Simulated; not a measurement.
A 6-atom cell of SrHI started from a crystallographic database with hydrogen sites as listed, relaxed with r2SCAN+rVV10 in a PAW code. The symmetry is P4/nmm (No. 129, tetragonal); conventional cell a = 4.303 Å, c = 8.375 Å, 25.84 Å³ an atom. Around Sr lie 4 H at 2.51 Å and 4 I at 3.38 Å; around H lie 4 Sr at 2.51 Å and 4 I at 3.52 Å; around I lie 4 Sr at 3.38 Å and 4 H at 3.52 Å.

The axes x, y and z are those of this cell:
```xyz
6
Lattice="4.3028 0.0000 0.0000 0.0000 4.3028 0.0000 0.0000 0.0000 8.3746" Properties=species:S:1:pos:R:3 pbc="T T T"
Sr    0.0000    2.1514    1.2991
Sr    2.1514    0.0000    7.0755
H     0.0000    0.0000    0.0000
H     2.1514    2.1514    0.0000
I     0.0000    2.1514    5.5921
I     2.1514    0.0000    2.7825
```

Unstrained: PBE gives an indirect gap of 3.153 eV, from Z to M; the least direct gap is 3.246 eV at Z. The r2SCAN gap is indirect, 3.706 eV (Z to M), below the direct gap of 3.737 eV at Z. The lowest empty level at Z lies only 30 meV higher, so the place of the conduction bottom isn't settled. The HSE06 gap is indirect, 4.092 eV (Z to M), below the direct gap of 4.196 eV at Z. Meshes: PBE 6×6×4, r2SCAN 6×6×4, HSE06 4×4×2. Strains are changes of length per length. After each strain the atoms were relaxed again with r2SCAN+rVV10 in this cell and within any symmetry left, so distortions that break it or need a larger cell weren't tested; points keep the names that they have in the unstrained zone. Calculated for a static, non-magnetic cell.

Task: Estimate what biaxial -1.14 % in x and y, z held does to the gap.

Result: PBE: the gap goes from 3.153 to 3.165 eV (+0.012 eV). r2SCAN: the gap goes from 3.706 to 3.707 eV (+0.001 eV); the edges move from Z → M to Z; least and direct gap lie within 0.04 eV, so its kind isn't settled. HSE06: the gap goes from 4.092 to 4.107 eV (+0.015 eV).

Task: Apply isotropic +5.12 % on every length. How far does the gap move, against the unstrained cell?

Result: PBE: the gap goes from 3.153 to 3.237 eV (+0.084 eV). r2SCAN: the gap goes from 3.706 to 3.782 eV (+0.076 eV). HSE06: the gap goes from 4.092 to 4.166 eV (+0.074 eV).

Task: Estimate what uniaxial +0.46 % along x, other directions held does to the gap.

Result: PBE: the gap goes from 3.153 to 3.151 eV (-0.002 eV). r2SCAN: the gap goes from 3.706 to 3.705 eV (-0.001 eV). HSE06: the gap goes from 4.092 to 4.090 eV (-0.002 eV).

No spin-orbit coupling is included; it can move band edges with weight on the heavy atoms by tenths of an eV.

The meshes of the hybrids are coarse, so their gaps aren't converged to the digits shown.

Wall-clock times with 6 atoms in the input: PBE single point (4 runs), 3.4 to 5 s each; r2SCAN single point (4 runs), 6.9 to 11 s each; HSE06 single point (4 runs), 49 to 62 s each. They ran on 4 threads of Arm Neoverse V1. Launch command: `dft run input.yaml --threads 4 --pin off --max-ram 4608MiB --backend cpu --events-out ev --progress --plain --runs-dir out`. The times give a sense of scale, and aren't a controlled comparison. The hosts were shared, and the program was a development build.
